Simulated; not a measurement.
The system is Fe.

```xyz
2
Lattice="2.4342 0.0000 0.0000 -1.2171 2.1080 0.0000 0.0000 0.0000 3.8419" Properties=species:S:1:pos:R:3 pbc="T T T"
Fe    1.2171    0.7027    2.8815
Fe    0.0000    1.4054    0.9605
```

This isn't the form of Fe at room conditions, which is bcc.

```yaml
Program: an electronic-structure code
Task: relaxation of cell and atoms
Functional: HSEsol
Potentials_or_basis: built-in PAW
Cutoff: "420 eV (not typed: the program's choice for these potentials)"
k_mesh: 6 × 6 × 4
Occupations: fermi-dirac, width 0.05 eV
Spin: collinear spin, ferromagnetic start
Starting_moments: "[3.0, 3.0] μB"
```

At the start: volume 9.86 Å³/atom.

Q: How do energy, volume and symmetry change on relaxing?

A: It ends after 13 steps and the volume is 12.02 Å³/atom (+22.0 %); space group P6_3/mmc (No. 194, to 0.05 Å); moment 5.53 μB per cell.

Step by step:
```
step  energy change (eV)  largest force (eV/Å)  volume (Å³)
   1              0.0000                0.0000        19.71
   2             -0.5126                0.0000        21.30
   3             -0.7608                0.0000        22.71
   4             -0.8219                0.0000        23.61
   5             -0.8222                0.0000        23.69
   6             -0.8222                0.0000        23.72
   7             -0.8515                0.0000        23.72
   8             -0.8556                0.0000        23.96
   9             -0.8558                0.0000        24.05
  10             -0.8558                0.0000        24.06
  11             -0.8563                0.0000        24.06
  12             -0.8563                0.0000        24.05
  13             -0.8563                0.0000        24.05
```

Final structure:
```
CELL_PARAMETERS angstrom
2.50255 0.00000 0.00000
-1.25127 2.16727 0.00000
0.00000 0.00000 4.43421
ATOMIC_POSITIONS crystal
Fe 0.66667 0.33333 0.75000
Fe 0.33333 0.66667 0.25000
```

Caveat: the k mesh is coarse (spacing up to 0.50 Å⁻¹), so the values aren't converged, least of all with exact exchange; the magnetic or orbital state may not be the lowest; the volume moved by over 15 %; the plane-wave basis is chosen anew once the cell has moved, so the energies of steps on either side of that aren't comparable; the PAW data sets come from PBE, with cores solved anew for the run's functional, which leaves a small shift of forces and pressure.

Cost: the HSEsol cell relaxation behind this (2 atoms in its input) needed 13 min of wall time on 2 threads of Intel Xeon at 2.5 GHz (Skylake/Cascade Lake), with a peak memory of 0.77 GiB. The command was `dft run input.yaml --threads 2 --pin off --max-ram 5632MiB --backend cpu --events-out ev --progress --plain --runs-dir out`. The host was shared with other jobs. The program was a development build.
